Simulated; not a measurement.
Here is a calculation.

input.yaml

```yaml
crystal:
  lattice:
    - [3.88511099, 0.0, 0.0]
    - [0.0, 3.88511099, 0.0]
    - [0.0, 0.0, 3.88511099]
  atoms:
    - { symbol: Ru, position: [0.5, 0.0, 0.5] }
    - { symbol: Ru, position: [0.5, 0.5, 0.0] }
    - { symbol: Ru, position: [0.0, 0.5, 0.5] }
    - { symbol: Nb, position: [0.0, 0.0, 0.0] }
hamiltonian:
  xc: pbesol
  pseudopotentials: { kind: paw_fr }
magnetization:
  noncollinear: true
  spin_orbit: true
kpoints:
  mp_grid: { grid: [7, 7, 7] }
  band_path:
    path:
      - [[0.0, 0.0, 0.0], [0.0, 0.5, 0.0], [0.5, 0.5, 0.0], [0.0, 0.0, 0.0], [0.5, 0.5, 0.5], [0.0, 0.5, 0.0]]
      - [[0.5, 0.5, 0.0], [0.5, 0.5, 0.5]]
    npoints: 14
scf:
  occupations: { method: fermi_dirac, width: 0.05 }
  n_extra_bands: 10
output:
  forces: true
  stress: true
  eigenvalues: true
  fatbands: false
```

Potentials or basis: built-in PAW.

Run with:

```bash
$ dft run input.yaml --threads 2 --pin off --max-ram 5632MiB --backend cpu --events-out ev --progress --plain --runs-dir out
```

(1) Estimate the pressure.

(2) Estimate the band gap on the k mesh.

## Answers

(1) -7.2 GPa.

(2) none (metal or under the smearing width).

Caveat: the PAW data sets come from PBE, with cores solved anew for the run's functional, which leaves a small shift of forces and pressure.

The PBEsol band structure with spin-orbit coupling behind this (4 atoms in its input) needed 48 s (wall time) on 2 threads of Arm Neoverse V2, with a peak memory of 0.65 GiB. The host was shared, so the time is rough. The program was a development build.
